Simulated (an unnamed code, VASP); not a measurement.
**TlBr in VASP and in the unnamed code**

```
CELL_PARAMETERS angstrom
3.95030 0.00000 0.00000
0.00000 3.95030 0.00000
0.00000 0.00000 4.00970
ATOMIC_POSITIONS crystal
Tl 0.00000 0.00000 0.00000
Br 0.50000 0.50000 0.50000
```

Change from the starting cell: z stretched by +1 % at fixed volume, PAW files.

Alike in both runs: task electric field gradients; functional PBE; k mesh 6 × 6 × 6; occupations fermi-dirac, width 0.01 eV; no spin polarisation.

|  | VASP | unnamed code |
| --- | --- | --- |
| version | VASP 6.6.1 | unnamed code |
| potentials or method | VASP PAW PBE potentials, release 64 (Tl_d, Br) | PAW with the unnamed code's default frozen-core files, scalar-relativistic |
| plane-wave cutoff (eV) | 520 | 420 |
| valence electrons in the cell | 20 | 20 |

|  | VASP | unnamed code | unnamed code less VASP |
| --- | --- | --- | --- |
| gap on the k mesh at the Fermi level (eV) | 1.78 | 1.78 | -0.006 |
| pressure (GPa) | 1.4 | 1.4 | +0.03 |
| largest component of the traceless stress (GPa) | 0.25 | 0.25 | 0.000 |
| Vzz of the field gradient on the site that differs most (V/Å²) | -1.6 | -3.5 | -1.94 |

With one functional, cell and mesh, what is left measures potentials, basis and numerics. The unnamed code warned: «gradients_without_spin_orbit».

Caveats: spin-orbit coupling is left out, which as a rule narrows the gap of such compounds by several tenths of an eV. A k mesh can miss the band edges.
